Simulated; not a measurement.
## TaS2: band structure with BLYP

Crystal: TaS2.

```xyz
6
Lattice="3.3385 0.0000 0.0000 -1.6693 2.8912 0.0000 0.0000 0.0000 12.5511" Properties=species:S:1:pos:R:3 pbc="T T T"
Ta    0.0000    0.0000    9.4133
Ta    0.0000    0.0000    3.1378
S     0.0000    1.9275    4.6874
S     1.6693    0.9637   10.9630
S     1.6693    0.9637    7.8637
S     0.0000    1.9275    1.5881
```

The cell is a database's computed one.

```
Program                             : unnamed code
Task                                : band structure
Functional                          : BLYP
Potentials or basis                 : built-in PAW
Cutoff                              : 420 eV (not typed: the program's choice for these potentials)
k mesh                              : 9 × 9 × 3
Occupations                         : fermi-dirac, width 0.05 eV
Spin                                : no spin polarisation
Path                                : [["G", "M", "K", "G", "A", "L", "H", "A"], ["L", "M"], ["K", "H"]]
Points for each segment of the path : 14
```

```json
{"Pressure": "6.9 GPa", "Largest force": "0.511 eV/Å", "Band gap on the k mesh": "none (metal or under the smearing width)"}
```

Forces on the atoms (eV/Å):
```
Ta   0.000  0.000  0.000
Ta   0.000  0.000  0.000
S    0.000  0.000  0.511
S    0.000  0.000  0.511
S    0.000  0.000 -0.511
S    0.000  0.000 -0.511
```

Stress tensor (GPa, compression positive):
```
7.09 0.00 0.00
0.00 7.09 0.00
0.00 0.00 6.65
```

Levels at the corners of the path, in eV from the Fermi level:
| point | band 21 | band 22 | band 23 | band 24 | band 25 | band 26 | band 27 | band 28 |
| --- | --- | --- | --- | --- | --- | --- | --- | --- |
| Γ | -1.43 | -1.41 | -1.41 | -0.49 | 0.71 | 1.58 | 3.13 | 3.13 |
| M | -2.03 | -1.42 | -1.26 | -1.09 | -0.33 | -0.07 | 3.45 | 3.49 |
| K | -2.89 | -2.52 | -1.82 | -1.82 | 0.64 | 0.64 | 2.25 | 2.28 |
| Γ | -1.43 | -1.41 | -1.41 | -0.49 | 0.71 | 1.58 | 3.13 | 3.13 |
| A | -1.42 | -1.42 | -1.42 | -1.42 | 1.30 | 1.30 | 3.17 | 3.17 |
| L | -1.60 | -1.60 | -1.34 | -1.34 | -0.15 | -0.15 | 3.47 | 3.47 |
| H | -2.70 | -2.70 | -1.80 | -1.80 | 0.65 | 0.65 | 2.27 | 2.27 |
| A | -1.42 | -1.42 | -1.42 | -1.42 | 1.30 | 1.30 | 3.17 | 3.17 |
| L | -1.60 | -1.60 | -1.34 | -1.34 | -0.15 | -0.15 | 3.47 | 3.47 |
| M | -2.03 | -1.42 | -1.26 | -1.09 | -0.33 | -0.07 | 3.45 | 3.49 |
| K | -2.89 | -2.52 | -1.82 | -1.82 | 0.64 | 0.64 | 2.25 | 2.28 |
| H | -2.70 | -2.70 | -1.80 | -1.80 | 0.65 | 0.65 | 2.27 | 2.27 |

Run time: 8.8 s on 2 threads of Arm Neoverse V2, on a shared host, peak memory 0.53 GiB.

Caveat: spin-orbit coupling is left out, which moves the levels of the heavy elements; this functional lacks dispersion, which binds the layers, so the pressure and a relaxed spacing across them are unreliable; the PAW data sets come from PBE, with cores solved anew for the run's functional, which leaves a small shift of forces and pressure.
